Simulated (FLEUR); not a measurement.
**MgSe: equation of state with PBE**

The system is MgSe.

```
Se Mg
1.0
     0.00000    2.96893    2.96893
     2.96893    0.00000    2.96893
     2.96893    2.96893    0.00000
Se Mg
1 1
Direct
  0.75000 0.75000 0.75000
  0.00000 0.00000 0.00000
```

The cell comes from a database or a generator and needn't be the stable form of this composition.

```
Program                  : FLEUR MaX-R8.1 (later development tree)
Task                     : equation of state
Functional               : PBE
Potentials or basis      : all-electron
Basis                    : FLAPW
Kmax                     : 4.78 1/bohr
k mesh                   : 8 × 8 × 8
Occupations              : fermi-dirac, width 0.05 eV
Spin                     : no spin polarisation
Gmax                     : 14.8 1/bohr
Muffin-tin radii         : Se 2.32, Mg 2.05 bohr
lmax                     : Se 10, Mg 8
Local orbitals a species : Se 4, Mg 5
```

- Equilibrium volume: 26.94 Å³/atom
- Bulk modulus: 45 GPa
- Pressure derivative of the bulk modulus: 4.1

Energy against volume, from the lowest point:
| volume (Å³/atom) | energy (meV/atom) |
| --- | --- |
| 24.600 | 32.96 |
| 25.123 | 19.04 |
| 25.646 | 9.16 |
| 26.170 | 2.94 |
| 26.693 | 0.00 |
| 27.216 | 0.05 |
| 27.740 | 2.83 |
